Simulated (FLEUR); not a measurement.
Here is a FLEUR MaX-R8.1 (later development tree) calculation.

The input inp.xml:

```xml
<?xml version="1.0" encoding="UTF-8" standalone="no"?>
<fleurInput fleurInputVersion="0.39">
   <comment>
      CuPd                                                                                                
   </comment>
   <calculationSetup>
      <cutoffs Kmax="4.71" Gmax="14.6" GmaxXC="14.6" numbands="0"/>
      <scfLoop itmax="80" minDistance="0.0001" maxIterBroyd="30" imix="Anderson" alpha="0.05" precondParam="0.0" spinf="2.0" sdNocoIR="T"/>
      <coreElectrons ctail="F" frcor="F" kcrel="0" coretail_lmax="0"/>
      <xcFunctional name="LibXC" relativisticCorrections="F">
         <LibXCName exchange="mgga_x_scan" correlation="mgga_c_scan"/>
         <AuxGGA exchange="117" correlation="130"/>
      </xcFunctional>
      <magnetism jspins="1"/>
      <soc l_soc="F" theta="0.0" phi="0.0" spav="F"/>
      <expertModes spex="0" secvar="F"/>
      <geometryOptimization l_f="F" forcealpha="1.0" forcemix="BFGS" epsdisp="0.00001" epsforce="0.00001"/>
      <ldaU l_linMix="F" mixParam="0.05" spinf="1.0"/>
   </calculationSetup>
   <cell>
      <bzIntegration valenceElectrons="37.0" mode="hist" fermiSmearingEnergy="0.00183747">
         <kPointListSelection listName="default-1"/>
         <!-- k-points included here -->
         <xi:include xmlns:xi="http://www.w3.org/2001/XInclude" href="kpts.xml"> </xi:include>
      </bzIntegration>
      <!-- symmetry operations included here -->
      <xi:include xmlns:xi="http://www.w3.org/2001/XInclude" href="sym.xml"> </xi:include>
      <bulkLattice scale="1.0">
         <bravaisMatrix>
            <row-1>    2.8673324714609443    -4.1516716039624617     0.0000000000000000</row-1>
            <row-2>    2.8673324714609443     4.1516716039624617     0.0000000000000000</row-2>
            <row-3>    0.0000000000000000     0.0000000000000000     7.9141711200986737</row-3>
         </bravaisMatrix>
      </bulkLattice>
   </cell>
   <atomSpecies>
      <species name="Palladium (Pd)" element="Pd" atomicNumber="46">
         <mtSphere radius="2.34" gridPoints="773" logIncrement="0.017"/>
         <atomicCutoffs lmax="9" lnonsphr="9"/>
         <electronConfig flipSpins="F">
            <coreConfig>(1s1/2) (2s1/2) (2p1/2) (2p3/2) (3s1/2) (3p1/2) (3p3/2) (3d3/2) (3d5/2)</coreConfig>
            <valenceConfig>(4s1/2) (4p1/2) (4p3/2) (5s1/2) (4d3/2) (4d5/2)</valenceConfig>
            <stateOccupation state="(5s1/2)" spinUp="0.500000" spinDown="0.500000"/>
            <stateOccupation state="(4d3/2)" spinUp="1.800000" spinDown="1.800000"/>
            <stateOccupation state="(4d5/2)" spinUp="2.700000" spinDown="2.700000"/>
         </electronConfig>
         <energyParameters s="5" p="5" d="4" f="4"/>
         <lo type="SCLO" l="0" n="4" eDeriv="0"/>
         <lo type="SCLO" l="1" n="4" eDeriv="0"/>
         <lo type="SCLO" l="1" n="4" eDeriv="1"/>
         <lo type="SCLO" l="2" n="4" eDeriv="2"/>
         <lo type="SCLO" l="3" n="4" eDeriv="2"/>
      </species>
      <species name="Copper (Cu)" element="Cu" atomicNumber="29">
         <mtSphere radius="2.08" gridPoints="687" logIncrement="0.018"/>
         <atomicCutoffs lmax="8" lnonsphr="8"/>
         <electronConfig flipSpins="F">
            <coreConfig>(1s1/2) (2s1/2) (2p1/2) (2p3/2)</coreConfig>
            <valenceConfig>(3s1/2) (3p1/2) (3p3/2) (4s1/2) (3d3/2) (3d5/2)</valenceConfig>
            <stateOccupation state="(4s1/2)" spinUp="0.500000" spinDown="0.500000"/>
         </electronConfig>
         <energyParameters s="4" p="4" d="3" f="4"/>
         <lo type="SCLO" l="0" n="3" eDeriv="0"/>
         <lo type="SCLO" l="1" n="3" eDeriv="0"/>
         <lo type="SCLO" l="1" n="3" eDeriv="1"/>
         <lo type="SCLO" l="2" n="3" eDeriv="2"/>
         <lo type="SCLO" l="3" n="4" eDeriv="2"/>
      </species>
   </atomSpecies>
   <atomGroups>
      <atomGroup species="Palladium (Pd)">
         <relPos label="                   1">1.000/2.000 1.000/2.000 1.000/2.000</relPos>
         <force calculate="T" relaxXYZ="TTT"/>
      </atomGroup>
      <atomGroup species="Copper (Cu)">
         <relPos label="                   2">.0000000000 .0000000000 .0000000000</relPos>
         <force calculate="T" relaxXYZ="TTT"/>
      </atomGroup>
   </atomGroups>
   <output dos="F" band="F" slice="F">
      <checks vchk="F" cdinf="F"/>
      <bandDOS minEnergy="-.5*Htr" maxEnergy="0.5*Htr" sigma="0.015" storeEVData="T"/>
      <vacuumDOS vacdos="F" integ="F" star="F" nstars="0" locx1="0.0" locy1="0.0" locx2="0.0" locy2="0.0" nstm="0" tworkf="0.0"/>
      <unfoldingBand unfoldBand="F" supercellX="1" supercellY="1" supercellZ="1"/>
      <plotting iplot="0" polar="F">
         <plot TwoD="T" vec1="  1.0  0.0  0.0" vec2="  0.0  1.0  0.0" vec3="  0.0  0.0  1.0" zero="  0.0  0.0  0.0" file="plot"/>
      </plotting>
      <chargeDensitySlicing numkpt="0" minEigenval="0.0" maxEigenval="0.0" nnne="0" pallst="F"/>
      <specialOutput eonly="F"/>
      <moessbauerParams electricFieldGradient="T" isomerShift="T" coreHyperfine="T" valenceHyperfine="T"/>
      <magneticCircularDichroism mcd="F" energyLo="-10.0" energyUp="0.0"/>
   </output>
  <!-- We include the file relax.xml here to enable relaxations (see documentation) -->
  <xi:include xmlns:xi="http://www.w3.org/2001/XInclude" href="relax.xml"> <xi:fallback/> </xi:include>
</fleurInput>
```

Contents of crystal.txt:

```
CuPd
&input cartesian=F /
1.5173270000  -2.1969700000  0.0000000000
1.5173270000  2.1969700000  0.0000000000
0.0000000000  0.0000000000  4.1879990000
1.8897261246
1.0 1.0 1.0

2
46 0.5000000000  0.5000000000  0.5000000000
29 0.0000000000  0.0000000000  0.0000000000

&kpt div1=11 div2=11 div3=7 gamma=T /
```

The input inp.xml (bands):

```
<?xml version="1.0" encoding="UTF-8" standalone="no"?>
<fleurInput fleurInputVersion="0.39">
   <comment>
      CuPd                                                                                                
   </comment>
   <calculationSetup>
      <cutoffs Kmax="4.71" Gmax="14.6" GmaxXC="14.6" numbands="0"/>
      <scfLoop itmax="80" minDistance="0.0001" maxIterBroyd="30" imix="Anderson" alpha="0.05" precondParam="0.0" spinf="2.0" sdNocoIR="T"/>
      <coreElectrons ctail="F" frcor="F" kcrel="0" coretail_lmax="0"/>
      <xcFunctional name="LibXC" relativisticCorrections="F">
         <LibXCName exchange="mgga_x_scan" correlation="mgga_c_scan"/>
         <AuxGGA exchange="117" correlation="130"/>
      </xcFunctional>
      <magnetism jspins="1"/>
      <soc l_soc="F" theta="0.0" phi="0.0" spav="F"/>
      <expertModes spex="0" secvar="F"/>
      <geometryOptimization l_f="F" forcealpha="1.0" forcemix="BFGS" epsdisp="0.00001" epsforce="0.00001"/>
      <ldaU l_linMix="F" mixParam="0.05" spinf="1.0"/>
   </calculationSetup>
   <cell>
      <bzIntegration valenceElectrons="37.0" mode="hist" fermiSmearingEnergy="0.00183747">
         <kPointListSelection listName="path-1"/>
         <!-- k-points included here -->
         <xi:include xmlns:xi="http://www.w3.org/2001/XInclude" href="kpts.xml"> </xi:include>
      </bzIntegration>
      <!-- symmetry operations included here -->
      <xi:include xmlns:xi="http://www.w3.org/2001/XInclude" href="sym.xml"> </xi:include>
      <bulkLattice scale="1.0">
         <bravaisMatrix>
            <row-1>    2.8673324714609443    -4.1516716039624617     0.0000000000000000</row-1>
            <row-2>    2.8673324714609443     4.1516716039624617     0.0000000000000000</row-2>
            <row-3>    0.0000000000000000     0.0000000000000000     7.9141711200986737</row-3>
         </bravaisMatrix>
      </bulkLattice>
   </cell>
   <atomSpecies>
      <species name="Palladium (Pd)" element="Pd" atomicNumber="46">
         <mtSphere radius="2.34" gridPoints="773" logIncrement="0.017"/>
         <atomicCutoffs lmax="9" lnonsphr="9"/>
         <electronConfig flipSpins="F">
            <coreConfig>(1s1/2) (2s1/2) (2p1/2) (2p3/2) (3s1/2) (3p1/2) (3p3/2) (3d3/2) (3d5/2)</coreConfig>
            <valenceConfig>(4s1/2) (4p1/2) (4p3/2) (5s1/2) (4d3/2) (4d5/2)</valenceConfig>
            <stateOccupation state="(5s1/2)" spinUp="0.500000" spinDown="0.500000"/>
            <stateOccupation state="(4d3/2)" spinUp="1.800000" spinDown="1.800000"/>
            <stateOccupation state="(4d5/2)" spinUp="2.700000" spinDown="2.700000"/>
         </electronConfig>
         <energyParameters s="5" p="5" d="4" f="4"/>
         <lo type="SCLO" l="0" n="4" eDeriv="0"/>
         <lo type="SCLO" l="1" n="4" eDeriv="0"/>
         <lo type="SCLO" l="1" n="4" eDeriv="1"/>
         <lo type="SCLO" l="2" n="4" eDeriv="2"/>
         <lo type="SCLO" l="3" n="4" eDeriv="2"/>
      </species>
      <species name="Copper (Cu)" element="Cu" atomicNumber="29">
         <mtSphere radius="2.08" gridPoints="687" logIncrement="0.018"/>
         <atomicCutoffs lmax="8" lnonsphr="8"/>
         <electronConfig flipSpins="F">
            <coreConfig>(1s1/2) (2s1/2) (2p1/2) (2p3/2)</coreConfig>
            <valenceConfig>(3s1/2) (3p1/2) (3p3/2) (4s1/2) (3d3/2) (3d5/2)</valenceConfig>
            <stateOccupation state="(4s1/2)" spinUp="0.500000" spinDown="0.500000"/>
         </electronConfig>
         <energyParameters s="4" p="4" d="3" f="4"/>
         <lo type="SCLO" l="0" n="3" eDeriv="0"/>
         <lo type="SCLO" l="1" n="3" eDeriv="0"/>
         <lo type="SCLO" l="1" n="3" eDeriv="1"/>
         <lo type="SCLO" l="2" n="3" eDeriv="2"/>
         <lo type="SCLO" l="3" n="4" eDeriv="2"/>
      </species>
   </atomSpecies>
   <atomGroups>
      <atomGroup species="Palladium (Pd)">
         <relPos label="                   1">1.000/2.000 1.000/2.000 1.000/2.000</relPos>
         <force calculate="T" relaxXYZ="TTT"/>
      </atomGroup>
      <atomGroup species="Copper (Cu)">
         <relPos label="                   2">.0000000000 .0000000000 .0000000000</relPos>
         <force calculate="T" relaxXYZ="TTT"/>
      </atomGroup>
   </atomGroups>
   <output dos="F" band="T" slice="F">
      <checks vchk="F" cdinf="F"/>
      <bandDOS minEnergy="-.5*Htr" maxEnergy="0.5*Htr" sigma="0.015" storeEVData="T"/>
      <vacuumDOS vacdos="F" integ="F" star="F" nstars="0" locx1="0.0" locy1="0.0" locx2="0.0" locy2="0.0" nstm="0" tworkf="0.0"/>
      <unfoldingBand unfoldBand="F" supercellX="1" supercellY="1" supercellZ="1"/>
      <plotting iplot="0" polar="F">
         <plot TwoD="T" vec1="  1.0  0.0  0.0" vec2="  0.0  1.0  0.0" vec3="  0.0  0.0  1.0" zero="  0.0  0.0  0.0" file="plot"/>
      </plotting>
      <chargeDensitySlicing numkpt="0" minEigenval="0.0" maxEigenval="0.0" nnne="0" pallst="F"/>
      <specialOutput eonly="F"/>
      <moessbauerParams electricFieldGradient="T" isomerShift="T" coreHyperfine="T" valenceHyperfine="T"/>
      <magneticCircularDichroism mcd="F" energyLo="-10.0" energyUp="0.0"/>
   </output>
  <!-- We include the file relax.xml here to enable relaxations (see documentation) -->
  <xi:include xmlns:xi="http://www.w3.org/2001/XInclude" href="relax.xml"> <xi:fallback/> </xi:include>
</fleurInput>
```

Potentials or basis: all-electron, FLAPW.

Run with:

```bash
$ inpgen -f crystal.txt -profile fastHighL
$ # inp.xml edited to the form shown
$ fleur_MPI
$ fleur_MPI   # second run, on inp.xml (bands)
```

Problem. Predict the band gap along the path.

Solution. None (metal or under the smearing width).

Levels at the corners of the path, in eV from the Fermi level:
```tsv
point	band 15	band 16	band 17	band 18	band 19	band 20	band 21	band 22
Γ	-1.51	-1.50	-1.05	-0.76	0.01	1.22	7.09	16.12
X	-1.24	-1.19	-1.06	-0.75	3.70	4.02	6.13	11.31
S	-1.64	-1.36	-1.15	-0.39	0.95	2.98	9.71	10.25
R	-1.01	-0.72	-0.54	0.35	0.43	1.31	5.77	7.32
A	-1.24	-1.18	-0.75	-0.68	5.38	6.22	7.07	7.63
Z	-1.70	-1.70	-1.52	-1.39	-1.32	-0.80	14.50	17.12
Γ	-1.51	-1.50	-1.05	-0.76	0.01	1.22	7.09	16.12
Y	-1.05	-0.41	-0.28	0.46	0.59	5.93	8.82	8.91
X1	-1.24	-1.19	-1.06	-0.75	3.70	4.02	6.13	11.31
A1	-1.24	-1.18	-0.75	-0.68	5.38	6.22	7.07	7.63
T	-1.79	-1.42	-1.04	0.57	4.82	4.90	5.04	8.18
Y	-1.05	-0.41	-0.28	0.46	0.59	5.93	8.82	8.91
Z	-1.70	-1.70	-1.52	-1.39	-1.32	-0.80	14.50	17.12
T	-1.79	-1.42	-1.04	0.57	4.82	4.90	5.04	8.18
```

Caveat: the meta-GGA is that of a development version, with a GGA for the radial functions and cores and without core tails.

Cost: the SCAN band structure behind this (2 atoms in its input) needed 3.2 min on one thread of Arm Neoverse V2. The command was `inpgen -f crystal.txt -profile fastHighL; fleur_MPI; fleur_MPI (bands)`. The host was shared with other jobs.
